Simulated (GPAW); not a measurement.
# ScCu (Pm-3m) in GPAW: further runs, part 3 of 3

GPAW 26.7.0. The steps go on from the part before.

## Step 4: Elastic constants, r2SCAN+D3(BJ)+ATM, 17.26 Å³/atom

The input, run.py:

```python
import json
import numpy as np
import spglib
from ase import Atoms
from ase.calculators.mixing import SumCalculator
from ase.constraints import FixSymmetry
from ase.filters import FrechetCellFilter
from ase.io import write
from ase.optimize import BFGS
from ase.stress import full_3x3_to_voigt_6_stress, voigt_6_to_full_3x3_strain, voigt_6_to_full_3x3_stress
from ase.units import GPa
from dftd3.ase import DFTD3
from gpaw import GPAW, PW

atoms = Atoms(['Cu', 'Sc'],
              cell=[[3.256, 0.0, 0.0],
                    [0.0, 3.256, 0.0],
                    [0.0, 0.0, 3.256]],
              scaled_positions=[[0.0, 0.0, 0.0],
                                [0.5, 0.5, 0.5]],
              pbc=True)

calc = GPAW(mode=PW(600),
            xc='MGGA_X_R2SCAN+MGGA_C_R2SCAN',
            kpts={'size': (4, 4, 4), 'gamma': True},
            occupations={'name': 'marzari-vanderbilt', 'width': 0.3},
            nbands=23,
            convergence={'density': 1e-06, 'eigenstates': 1e-09},
            eigensolver={'name': 'davidson', 'niter': 2},
            maxiter=80,
            txt='gpaw.txt')
atoms.calc = SumCalculator([calc, DFTD3(damping='d3bj', params_tweaks=dict(method='r2scan', atm=True))])
atoms.set_constraint(FixSymmetry(atoms))
BFGS(FrechetCellFilter(atoms), trajectory='relax.traj', logfile='-').run(fmax=0.005, steps=40)
atoms.set_constraint()
energy = atoms.get_potential_energy()
forces = atoms.get_forces()
stress = atoms.get_stress()
calc.write('gs.gpw')
write('result.traj', atoms)
print('Cell:', atoms.cell.cellpar().round(4))
print(atoms.get_scaled_positions().round(5))

gpts = tuple(int(n) for n in calc.get_number_of_grid_points())
cell = atoms.cell[:].T
dataset = spglib.get_symmetry((atoms.cell[:], atoms.get_scaled_positions(), atoms.numbers), symprec=1e-4)
rotations = [cell @ w @ np.linalg.inv(cell) for w in dataset['rotations']]
strains, clamped, relaxed = [], [], []
for v in [0, 3]:
    for e in (-0.01, 0.01):
        voigt = np.zeros(6)
        voigt[v] = e
        F = voigt_6_to_full_3x3_strain(voigt)
        a = atoms.copy()
        a.set_cell(atoms.cell[:] @ F, scale_atoms=True)
        c = GPAW(mode=PW(600),
                 xc='MGGA_X_R2SCAN+MGGA_C_R2SCAN',
                 kpts={'size': (4, 4, 4), 'gamma': True},
                 occupations={'name': 'marzari-vanderbilt', 'width': 0.3},
                 nbands=23,
                 convergence={'density': 1e-06, 'eigenstates': 1e-09},
                 eigensolver={'name': 'davidson', 'niter': 2},
                 maxiter=80,
                 gpts=gpts,
                 txt=f'strain-{v}{e:+.3f}.txt')
        a.calc = SumCalculator([c, DFTD3(damping='d3bj', params_tweaks=dict(method='r2scan', atm=True))])
        s0 = s1 = a.get_stress() - stress
        BFGS(a, logfile=None).run(fmax=0.003, steps=25)
        s1 = a.get_stress() - stress
        print(v, e, 'clamped', (s0 / GPa).round(3), 'relaxed', (s1 / GPa).round(3), flush=True)
        for R in rotations:  # images under the point group
            eps = R @ (F - np.eye(3)) @ R.T
            strains.append(full_3x3_to_voigt_6_stress(eps) * [1, 1, 1, 2, 2, 2])
            for s, rows in ((s0, clamped), (s1, relaxed)):
                rows.append(full_3x3_to_voigt_6_stress(R @ voigt_6_to_full_3x3_stress(s) @ R.T))

C0, C = (np.linalg.lstsq(np.array(strains), np.array(s), rcond=None)[0].T / GPa for s in (clamped, relaxed))
print('Clamped-ion Cij (GPa):')
print(C0.round(1))
print('Relaxed-ion Cij (GPa):')
print(C.round(1))
json.dump({'clamped': C0.tolist(), 'relaxed': C.tolist()}, open('elastic.json', 'w'))
```

Potentials or basis: GPAW PAW data sets (gpaw-data 1.2.1), pw.

The run is started by

```bash
$ OMP_NUM_THREADS=1 python run.py
```

gpaw.txt:

```text
__  _  _
 | _ |_)|_||  |
 |__||  | ||/\| - 26.7.0

Input parameters:
  mode=PW(ecut=600.0),
  convergence={'density': 1e-06, 'eigenstates': 1e-09},
  eigensolver=Davidson(niter=2),
  kpts=MonkhorstPack(size=(4, 4, 4), gamma=True),
  maxiter=80,
  nbands=23,
  occupations=Occupations(name='marzari-vanderbilt', width=0.3),
  xc=XC(name='MGGA_X_R2SCAN+MGGA_C_R2SCAN')

Diagonalizing LCAO Hamiltonian
Converting LCAO to pw mode
   .-------.
  /|       |
 * |       |
 | |  Sc   |
 | .-------.
 |/       /
 Cu------*

Atoms  # Å, Bohr magnetons
|   | symbol |        x |        y |        z |    initial magnetic moments |
|---|--------|----------|----------|----------|-----------------------------|
| 0 |     Cu | 0.000000 | 0.000000 | 0.000000 | ( 0.0000,  0.0000,  0.0000) |
| 1 |     Sc | 1.628000 | 1.628000 | 1.628000 | ( 0.0000,  0.0000,  0.0000) |

Unit cell  # Å
| periodic |        x |        y |        z |  lengths |    angles |
|----------|----------|----------|----------|----------|-----------|
|      yes | 3.256000 | 0.000000 | 0.000000 | 3.256000 | 90.000000 |
|      yes | 0.000000 | 3.256000 | 0.000000 | 3.256000 | 90.000000 |
|      yes | 0.000000 | 0.000000 | 3.256000 | 3.256000 | 90.000000 |

Number of symmetries: 48
Symmetry operations  # r_c * U_cc + t_c -> r_c
[... 836 lines left out ...]
|----------|----------|-----------|-----------|----------|-----------|
|      yes | 3.227818 | -0.000000 | -0.000000 | 3.227818 | 90.000000 |
|      yes | 0.000000 |  3.227818 |  0.000000 | 3.227818 | 90.000000 |
|      yes | 0.000000 |  0.000000 |  3.227818 | 3.227818 | 90.000000 |

Number of symmetries: 48
Symmetry operations  # r_c * U_cc + t_c -> r_c
|    | kind |            matrix            |
|----|------|------------------------------|
|  0 |  E   |  1, 0, 0,  0, 1, 0,  0, 0, 1 |
|  1 |  σ   |  1, 0, 0,  0, 1, 0,  0, 0,-1 |
|  2 |  σ   |  1, 0, 0,  0, 0, 1,  0, 1, 0 |
|  3 |  C4  |  1, 0, 0,  0, 0, 1,  0,-1, 0 |
|  4 |  C4  |  1, 0, 0,  0, 0,-1,  0, 1, 0 |
|  5 |  σ   |  1, 0, 0,  0, 0,-1,  0,-1, 0 |
|  6 |  σ   |  1, 0, 0,  0,-1, 0,  0, 0, 1 |
|  7 |  C2  |  1, 0, 0,  0,-1, 0,  0, 0,-1 |
|  8 |  σ   |  0, 1, 0,  1, 0, 0,  0, 0, 1 |
[... 174 lines left out ...]
|iter:   2| |  -19.740979 | -1.49 | -1.93 |
|iter:   3| |  -19.743814 | -2.50 | -2.49 |
|iter:   4| |  -19.743182c| -3.26 | -2.63 |
|iter:   5| |  -19.743082c| -3.95 | -3.01 |
|iter:   6| |  -19.743082c| -4.61 | -3.32 |
|iter:   7| |  -19.743071c| -5.84 | -3.37 |
|iter:   8| |  -19.743071c| -6.82 | -3.55 |
|iter:   9| |  -19.743070c| -7.09 | -3.56 |
|iter:  10| |  -19.743068c| -7.41 | -3.65 |
|iter:  11| |  -19.743067c| -7.95 | -3.75 |
|iter:  12| |  -19.743065c| -6.43 | -3.80 |
|iter:  13| |  -19.743065c| -7.35 | -4.21 |
|iter:  14| |  -19.743066c| -7.72 | -4.61 |
|iter:  15| |  -19.743066c| -8.13 | -4.95 |
|iter:  16| |  -19.743066c| -8.56 | -5.57 |
|iter:  17| |  -19.743066c| -9.10c| -5.72 |
|iter:  18| |  -19.743066c| -9.88c| -6.34c|

Converged in 18 steps
Energy contributions relative to reference atoms: (reference = -65810.334962)

Energy contributions:
  Kinetic:          -9.615949
  Coulomb:           6.988920
  Zero:              0.239501
  External:          0.000000
  Xc:              -17.290817
  Entropy:          -0.064721
  Spinorbit:         0.000000
  ----------------------------
  Free energy:     -19.743066
  Extrapolated:    -19.743066
[... 28 lines left out ...]
No gap
No difference between direct/indirect transitions

Stress tensor  # eV/Ang^3
|         x |         y |         z |
|-----------|-----------|-----------|
| -0.008954 |  0.000000 |  0.000000 |
|  0.000000 | -0.008954 |  0.000000 |
|  0.000000 |  0.000000 | -0.008954 |

Forces  # eV/Ang
|        x |        y |        z |
|----------|----------|----------|
| -0.00000 | -0.00000 | -0.00000 |  # Cu   0
|  0.00000 |  0.00000 |  0.00000 |  # Sc   1

# Writing to gs.gpw (mode='')
```

strain-0+0.010.txt:

```text
__  _  _
 | _ |_)|_||  |
 |__||  | ||/\| - 26.7.0

Input parameters:
  mode=PW(ecut=600.0),
  convergence={'density': 1e-06, 'eigenstates': 1e-09},
  eigensolver=Davidson(niter=2),
  gpts=array([20, 20, 20]),
  kpts=MonkhorstPack(size=(4, 4, 4), gamma=True),
  maxiter=80,
  nbands=23,
  occupations=Occupations(name='marzari-vanderbilt', width=0.3),
  xc=XC(name='MGGA_X_R2SCAN+MGGA_C_R2SCAN')

[... 233 lines left out ...]
|         22 |        26.676 |     0.000 |

No gap
No difference between direct/indirect transitions

Stress tensor  # eV/Ang^3
|         x |         y |         z |
|-----------|-----------|-----------|
| -0.004935 |  0.000000 |  0.000000 |
|  0.000000 | -0.001925 |  0.000000 |
|  0.000000 |  0.000000 | -0.001925 |

Forces  # eV/Ang
|        x |       y |       z |
|----------|---------|---------|
|  0.00000 | 0.00000 | 0.00000 |  # Cu   0
| -0.00000 | 0.00000 | 0.00000 |  # Sc   1
```

It took 3.1 min on 1 thread of Intel Xeon at 2.80GHz (Skylake/Cascade Lake), shared host; peak memory 0.94 GiB.

These settings aren't checked as converged: the numbers below hold their error.

Results:

| Quantity | Value |
| --- | --- |
| Free energy | -20.1202 eV |
| Relaxed volume | 16.82 Å³/atom |
| Relaxed cell | a = 3.228 Å, b = 3.228 Å, c = 3.228 Å, α = 90.00°, β = 90.00°, γ = 90.00° |
| Space group after relaxing (to 0.05 Å) | Pm-3m (No. 221) |
| Pressure after relaxing | 0.0 GPa |
| Band gap on the k mesh | none (metal or under the smearing width) |
| Elastic constants C11, C12, C44 | 66, 111, 40 GPa |
| Voigt bulk modulus | 96 GPa |
| Dispersion energy per atom | -0.189 eV |

Caveat: the k mesh is coarse (spacing up to 0.48 Å⁻¹), so the values aren't converged; with these Cu and Au data sets, volumes or pressures lay over 1.5 % or 2 GPa off other programs in two to four cells of ten; the density grid can change from cell to cell, which puts small steps into energies and stress; this smearing can pin the Fermi level at a band edge; the elastic tensor has a negative eigenvalue, so either the cell is unstable as it stands or the mesh is too thin; the PAW data sets were made with another functional, which shifts forces and pressure a little; pairwise dispersion overbinds metals, which lowers pressure and volume.

## Step 5: Phonons, TASK

The input, run.py:

```python
import json
import numpy as np
from ase import Atoms
from ase.constraints import FixSymmetry
from ase.filters import FrechetCellFilter
from ase.io import write
from ase.optimize import BFGS
from phonopy import Phonopy
from phonopy.structure.atoms import PhonopyAtoms
from gpaw import GPAW, PW

atoms = Atoms(['Cu', 'Sc'],
              cell=[[3.256, 0.0, 0.0],
                    [0.0, 3.256, 0.0],
                    [0.0, 0.0, 3.256]],
              scaled_positions=[[0.0, 0.0, 0.0],
                                [0.5, 0.5, 0.5]],
              pbc=True)

calc = GPAW(mode=PW(600),
            xc='MGGA_X_TASK+LDA_C_PW',
            kpts={'size': (8, 8, 8), 'gamma': True},
            occupations={'name': 'fermi-dirac', 'width': 0.05},
            nbands=23,
            convergence={'density': 1e-06, 'eigenstates': 1e-09},
            maxiter=150,
            txt='gpaw.txt')
atoms.calc = calc
atoms.set_constraint(FixSymmetry(atoms))
BFGS(FrechetCellFilter(atoms), trajectory='relax.traj', logfile='-').run(fmax=0.005, steps=40)
atoms.set_constraint()
energy = atoms.get_potential_energy()
forces = atoms.get_forces()
stress = atoms.get_stress()
calc.write('gs.gpw')
write('result.traj', atoms)
print('Cell:', atoms.cell.cellpar().round(4))
print(atoms.get_scaled_positions().round(5))

def force_constants(scale):
    unit = PhonopyAtoms(symbols=atoms.get_chemical_symbols(), cell=atoms.cell[:] * scale**(1 / 3),
                        scaled_positions=atoms.get_scaled_positions())
    ph = Phonopy(unit, supercell_matrix=np.diag([1, 1, 1]), primitive_matrix=np.eye(3), symprec=1e-4)
    ph.generate_displacements(distance=0.01)
    forces = []
    for i, sc in enumerate(ph.supercells_with_displacements):
        a = Atoms(sc.symbols, cell=sc.cell, scaled_positions=sc.scaled_positions, pbc=True)
        c = GPAW(mode=PW(510),
                 xc='MGGA_X_TASK+LDA_C_PW',
                 kpts={'size': (8, 8, 8), 'gamma': True},
                 occupations={'name': 'fermi-dirac', 'width': 0.05},
                 nbands=23,
                 convergence={'density': 1e-06, 'eigenstates': 1e-09},
                 maxiter=150,
                 txt=f'disp-{scale:.3f}-{i:02d}.txt')
        a.calc = c
        f = a.get_forces()
        forces.append(f - f.mean(axis=0))
        print(f'displacement {i}: drift', f.mean(axis=0).round(5), flush=True)
    ph.forces = forces
    ph.produce_force_constants()
    ph.symmetrize_force_constants()
    return ph

qpoints = [[0.0, 0.0, 0.0]]
results = {}
for scale in [1.0]:
    ph = force_constants(scale)
    ph.run_qpoints(qpoints)
    nu = ph.qpoints.frequencies * 33.35641  # THz to cm^-1
    results[f'{scale:.3f}'] = nu.tolist()
    for qp, f in zip(qpoints, nu):
        print(scale, np.round(qp, 4), f.round(2))
json.dump(results, open('phonons.json', 'w'))
```

Potentials or basis: GPAW PAW data sets (gpaw-data 1.2.1), pw.

The run is started by

```bash
$ OMP_NUM_THREADS=1 python run.py
```

gpaw.txt:

```text
__  _  _
 | _ |_)|_||  |
 |__||  | ||/\| - 26.7.0

Input parameters:
  mode=PW(ecut=600.0),
  convergence={'density': 1e-06, 'eigenstates': 1e-09},
  kpts=MonkhorstPack(size=(8, 8, 8), gamma=True),
  maxiter=150,
  nbands=23,
  occupations=Occupations(name='fermi-dirac', width=0.05),
  xc=XC(name='MGGA_X_TASK+LDA_C_PW')

Diagonalizing LCAO Hamiltonian
Converting LCAO to pw mode
   .-------.
  /|       |
 * |       |
 | |  Sc   |
 | .-------.
 |/       /
 Cu------*

Atoms  # Å, Bohr magnetons
|   | symbol |        x |        y |        z |    initial magnetic moments |
|---|--------|----------|----------|----------|-----------------------------|
| 0 |     Cu | 0.000000 | 0.000000 | 0.000000 | ( 0.0000,  0.0000,  0.0000) |
| 1 |     Sc | 1.628000 | 1.628000 | 1.628000 | ( 0.0000,  0.0000,  0.0000) |

Unit cell  # Å
| periodic |        x |        y |        z |  lengths |    angles |
|----------|----------|----------|----------|----------|-----------|
|      yes | 3.256000 | 0.000000 | 0.000000 | 3.256000 | 90.000000 |
|      yes | 0.000000 | 3.256000 | 0.000000 | 3.256000 | 90.000000 |
|      yes | 0.000000 | 0.000000 | 3.256000 | 3.256000 | 90.000000 |

Number of symmetries: 48
Symmetry operations  # r_c * U_cc + t_c -> r_c
|    | kind |            matrix            |
|----|------|------------------------------|
|  0 |  E   |  1, 0, 0,  0, 1, 0,  0, 0, 1 |
|  1 |  σ   |  1, 0, 0,  0, 1, 0,  0, 0,-1 |
|  2 |  σ   |  1, 0, 0,  0, 0, 1,  0, 1, 0 |
|  3 |  C4  |  1, 0, 0,  0, 0, 1,  0,-1, 0 |
|  4 |  C4  |  1, 0, 0,  0, 0,-1,  0, 1, 0 |
|  5 |  σ   |  1, 0, 0,  0, 0,-1,  0,-1, 0 |
|  6 |  σ   |  1, 0, 0,  0,-1, 0,  0, 0, 1 |
|  7 |  C2  |  1, 0, 0,  0,-1, 0,  0, 0,-1 |
|  8 |  σ   |  0, 1, 0,  1, 0, 0,  0, 0, 1 |
[... 176 lines left out ...]
|iter:   2| |    8.696501 | -0.71 | -0.87 |
|iter:   3| |    8.491461 | -2.01 | -1.28 |
|iter:   4| |    8.562053 | -1.66 | -1.31 |
|iter:   5| |    8.515402 | -1.83 | -1.61 |
|iter:   6| |    8.486811 | -2.73 | -1.84 |
|iter:   7| |    8.451657 | -1.98 | -1.91 |
|iter:   8| |    8.451475 | -4.03 | -2.78 |
|iter:   9| |    8.451930c| -4.36 | -3.17 |
|iter:  10| |    8.451948c| -3.85 | -3.06 |
|iter:  11| |    8.452267c| -4.51 | -2.92 |
|iter:  12| |    8.452291c| -5.45 | -3.31 |
|iter:  13| |    8.452302c| -6.40 | -3.65 |
|iter:  14| |    8.452305c| -6.64 | -3.94 |
|iter:  15| |    8.452305c| -8.23 | -5.36 |
|iter:  16| |    8.452305c| -9.19c| -5.68 |
|iter:  17| |    8.452305c|-10.09c| -5.97 |
[... 584 lines left out ...]
  Entropy:          -0.007293
  Spinorbit:         0.000000
  ----------------------------
  Free energy:       8.431032
  Extrapolated:      8.434679
[... 31 lines left out ...]
Stress tensor  # eV/Ang^3
|         x |         y |         z |
|-----------|-----------|-----------|
| -0.000712 |  0.000000 |  0.000000 |
|  0.000000 | -0.000712 |  0.000000 |
|  0.000000 |  0.000000 | -0.000712 |

Forces  # eV/Ang
|        x |       y |       z |
|----------|---------|---------|
| -0.00000 | 0.00000 | 0.00000 |  # Cu   0
| -0.00000 | 0.00000 | 0.00000 |  # Sc   1

Interpolating wave functions to new cell

            Sc

       Cu

Atoms  # Å, Bohr magnetons
|   | symbol |        x |        y |        z |    initial magnetic moments |
|---|--------|----------|----------|----------|-----------------------------|
| 0 |     Cu | 0.000000 | 0.000000 | 0.000000 | ( 0.0000,  0.0000,  0.0000) |
| 1 |     Sc | 1.650803 | 1.650803 | 1.650803 | ( 0.0000,  0.0000,  0.0000) |

Unit cell  # Å
| periodic |        x |        y |         z |  lengths |    angles |
|----------|----------|----------|-----------|----------|-----------|
|      yes | 3.301607 | 0.000000 | -0.000000 | 3.301607 | 90.000000 |
|      yes | 0.000000 | 3.301607 | -0.000000 | 3.301607 | 90.000000 |
|      yes | 0.000000 | 0.000000 |  3.301607 | 3.301607 | 90.000000 |

Number of symmetries: 48
Symmetry operations  # r_c * U_cc + t_c -> r_c
|    | kind |            matrix            |
|----|------|------------------------------|
|  0 |  E   |  1, 0, 0,  0, 1, 0,  0, 0, 1 |
|  1 |  σ   |  1, 0, 0,  0, 1, 0,  0, 0,-1 |
|  2 |  σ   |  1, 0, 0,  0, 0, 1,  0, 1, 0 |
|  3 |  C4  |  1, 0, 0,  0, 0, 1,  0,-1, 0 |
|  4 |  C4  |  1, 0, 0,  0, 0,-1,  0, 1, 0 |
|  5 |  σ   |  1, 0, 0,  0, 0,-1,  0,-1, 0 |
|  6 |  σ   |  1, 0, 0,  0,-1, 0,  0, 0, 1 |
|  7 |  C2  |  1, 0, 0,  0,-1, 0,  0, 0,-1 |
|  8 |  σ   |  0, 1, 0,  1, 0, 0,  0, 0, 1 |
[... 178 lines left out ...]
|iter:   4| |    8.430919 | -3.76 | -2.11 |
|iter:   5| |    8.434821 | -3.76 | -2.37 |
|iter:   6| |    8.434597c| -5.51 | -3.02 |
|iter:   7| |    8.434633c| -6.25 | -2.97 |
|iter:   8| |    8.434627c| -6.26 | -3.07 |
|iter:   9| |    8.434626c| -7.37 | -3.17 |
|iter:  10| |    8.434661c| -5.95 | -3.18 |
|iter:  11| |    8.434620c| -6.30 | -3.36 |
|iter:  12| |    8.434649c| -5.43 | -3.23 |
|iter:  13| |    8.434637c| -5.28 | -3.65 |
|iter:  14| |    8.434636c| -6.96 | -4.39 |
|iter:  15| |    8.434637c| -6.42 | -4.41 |
|iter:  16| |    8.434637c| -8.32 | -5.07 |
|iter:  17| |    8.434637c| -8.87 | -4.97 |
|iter:  18| |    8.434637c| -9.44c| -5.86 |
|iter:  19| |    8.434637c|-10.19c| -6.61c|

Converged in 19 steps
Energy contributions relative to reference atoms: (reference = -65810.334962)

Energy contributions:
  Kinetic:           2.702055
  Coulomb:          -4.920819
  Zero:              0.328726
  External:          0.000000
  Xc:               10.328321
  Entropy:          -0.007292
  Spinorbit:         0.000000
  ----------------------------
  Free energy:       8.430991
  Extrapolated:      8.434637
[... 31 lines left out ...]
Stress tensor  # eV/Ang^3
|         x |         y |         z |
|-----------|-----------|-----------|
| -0.000023 |  0.000000 |  0.000000 |
|  0.000000 | -0.000023 |  0.000000 |
|  0.000000 |  0.000000 | -0.000023 |

Forces  # eV/Ang
|       x |        y |       z |
|---------|----------|---------|
| 0.00000 |  0.00000 | 0.00000 |  # Cu   0
| 0.00000 | -0.00000 | 0.00000 |  # Sc   1

# Writing to gs.gpw (mode='')
```

Wall time 9.9 min (1 thread of Intel Xeon at 2.80GHz (Skylake/Cascade Lake), shared host); peak memory 0.82 GiB.

Results:

```yaml
Free_energy: 8.4310 eV
Relaxed_volume: 17.99 Å³/atom
Relaxed_cell: a = 3.302 Å, b = 3.302 Å, c = 3.302 Å, α = 90.00°, β = 90.00°, γ = 90.00°
Space_group_after_relaxing_to_0.05_Å: Pm-3m (No. 221)
Pressure_after_relaxing: 0.0 GPa
Band_gap_on_the_k_mesh: none (metal or under the smearing width)
Highest_phonon_frequency_at_Γ: 182 cm⁻¹
```

Final structure:
```cif
data_structure
_symmetry_space_group_name_H-M 'P 1'
_symmetry_Int_Tables_number 1
_cell_length_a 3.3016
_cell_length_b 3.3016
_cell_length_c 3.3016
_cell_angle_alpha 90.000
_cell_angle_beta 90.000
_cell_angle_gamma 90.000
_cell_volume 35.99
loop_
_atom_site_label
_atom_site_type_symbol
_atom_site_fract_x
_atom_site_fract_y
_atom_site_fract_z
_atom_site_occupancy
Cu1 Cu 0.00000 0.00000 0.00000 1
Sc1 Sc 0.50000 0.50000 0.50000 1
```

Levels at points of the mesh, in eV from the Fermi level:
| k point | band 9 | band 10 | band 11 | band 12 | band 13 | band 14 |
| --- | --- | --- | --- | --- | --- | --- |
| (0.00, 0.00, 0.00) | -3.17 | -3.17 | 0.84 | 0.84 | 3.29 | 3.29 |
| (0.50, 0.00, 0.00) | -3.31 | -3.08 | -2.34 | 0.71 | 1.54 | 1.54 |
| (0.50, 0.50, 0.00) | -2.83 | -1.97 | -0.17 | -0.17 | 1.24 | 2.64 |
| (0.50, 0.50, 0.50) | -2.81 | -1.64 | -1.64 | -1.64 | 3.27 | 4.06 |

Phonon frequencies in cm⁻¹ (negative: imaginary):
| q point | frequencies |
| --- | --- |
| (0.000, 0.000, 0.000) | 0 0 0 182 182 182 |

Caveat: with these Cu and Au data sets, volumes or pressures lay over 1.5 % or 2 GPa off other programs in two to four cells of ten; the cutoff is short for stress and forces, so pressures can be off by a GPa or more; the PAW data sets were made with another functional, which shifts forces and pressure a little.

## Step 6: Overview

```tsv
level	potentials or basis	cell	displacement	relaxed first	ecut relax	gap on the mesh (eV)	pressure (GPa)
PBEsol+D3(BJ)+ATM	PAW data sets generated in the run's folder for this functional, pw	relaxed	0.03	cell	600	none	0.0
vdW-DF2	GPAW PAW data sets (gpaw-data 1.2.1), pw	atoms relaxed	0.02	ions	-	none	-
TASK	GPAW PAW data sets (gpaw-data 1.2.1), pw	relaxed	0.01	cell	600	none	0.0
```

Alike in all rows: task phonons; no spin polarisation; k mesh 8 × 8 × 8; cutoff (eV) 510; smearing fermi-dirac 0.05 eV.

Caveats: with these Cu and Au data sets, volumes or pressures lay over 1.5 % or 2 GPa off other programs in two to four cells of ten; the cutoff is short for stress and forces, so pressures can be off by a GPa or more; the PAW data sets were made with another functional, which shifts forces and pressure a little (some runs); pairwise dispersion overbinds metals, which lowers pressure and volume (some runs).

Total energies depend on the potentials used, so only differences within one code and one set of settings carry meaning.
